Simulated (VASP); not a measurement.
Runs of VASP 6.6.1 on LiTaO3. The structure is trigonal, space group R3c (No. 161). Conventional cell: a = 5.154 Å, b = 5.154 Å, c = 13.783 Å, α = 90.00°, β = 90.00°, γ = 120.00°. Ta (site symmetry 3) is surrounded by 6 O at 1.91 to 2.07 Å. O (site symmetry 1) is surrounded by 2 Ta at 1.91 to 2.07 Å and 1 Li at 2.04 Å. Around Li (site symmetry 3) lie 6 O at 2.04 to 2.31 Å. 

```tsv
level	potentials or basis	gap on the mesh (eV)	pressure (GPa)	relaxed volume (Å³/atom)
RPBE	VASP PAW PBE potentials, release 64 (Ta_pv, O, Li_sv)	3.75	0.0	11.13
BLYP	VASP PAW PBE potentials, release 64 (Ta_pv, O, Li_sv)	(b)	0.0	11.14
PBE	VASP PAW PBE potentials, release 64 (Ta_pv, O, Li_sv)	3.72	0.0	10.83
LDA	VASP PAW LDA potentials, release 64 (Ta_pv, O, Li_sv)	(a)	0.0	(c)
revPBE	VASP PAW PBE potentials, release 64 (Ta_pv, O, Li_sv)	3.72	0.0	11.08
PBEsol	VASP PAW PBE potentials, release 64 (Ta_pv, O, Li_sv)	3.71	0.0	10.51
```

Alike in all rows: task relaxation of cell and atoms; no spin polarisation; cell relaxed; k mesh 5 × 5 × 5; cutoff (eV) 600; smearing fermi-dirac 0.05 eV.

Question: Estimate the missing entries.

Answer: (a) 3.74; (b) 3.63; (c) 10.17.

Caveats: the cutoff is under 1.25 times the usual one of these potentials, so pressure, stress and relaxed cells hold a basis-set (Pulay) error; spin-orbit coupling is left out, which moves the levels of the heavy elements; an odd mesh through Γ misses points on the zone boundary, where band edges often lie; the PAW data sets were made with another functional, which shifts forces and pressure a little (some runs).

A k mesh can miss the band edges, and the runs leave out spin-orbit coupling on Ta.

Wall times with 10 atoms in the input: PBEsol cell relaxation, 16 min; PBE cell relaxation, 16 min; LDA cell relaxation, 22 min; BLYP cell relaxation, 26 min; RPBE cell relaxation, 27 min; revPBE cell relaxation, 30 min. They ran on one MPI rank of Intel Xeon 6975P-C (Granite Rapids). Launch command: `mpirun -np 1 vasp_std > vasp.out`. The times give a sense of scale, and aren't a controlled comparison. The hosts were shared, so the times are rough.
